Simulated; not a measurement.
## NaAlBr4: checking a database structure before trusting its electric field gradients

The cell is a Materials Project structure (computed, not necessarily an observed phase), atoms as given.

Space group Pnma (No. 62); a = 13.8099, b = 7.5219, c = 7.5243 Å.

| site | Wyckoff | site symmetry | x | y | z |
| --- | --- | --- | --- | --- | --- |
| Na | 4c | .m. | 0.1542 | 0.2500 | 0.4522 |
| Al | 4c | .m. | 0.3994 | 0.2500 | 0.2005 |
| Br9 | 4c | .m. | 0.4465 | 0.2500 | 0.9061 |
| Br13 | 8d | 1 | 0.3020 | 0.4942 | 0.2609 |
| Br21 | 4c | .m. | 0.0355 | 0.2500 | 0.1256 |

One atom of each set is listed.

Level of theory: DFT, PBE, plane waves and PAW, scalar-relativistic, 420 eV cutoff, Γ-centred 2×4×4 k-points, Fermi–Dirac smearing 0.02 eV.

**Question.** Do the atoms and the cell lie near the calculated equilibrium?

**Answer.** Nearly. The largest force is 0.20 eV/Å, on atom 11 (Br: 1 Al at 2.31 Å; also 1 Na at 3.06 Å), and the pressure is 1.1 GPa. Relaxing the atoms is still advisable, since electric field gradients respond to shifts of a few hundredths of an ångström.

Time and hardware: the run behind this (24 atoms in its input) took 1.8 min of wall time on one thread of AMD EPYC 7R13 (Zen 3). Command: `dft run input.yaml --threads 1 --pin off --max-ram 2560MiB --backend cpu --events-out ev --progress --plain --runs-dir out`. The host was shared, so the time is rough. The program was a development build.
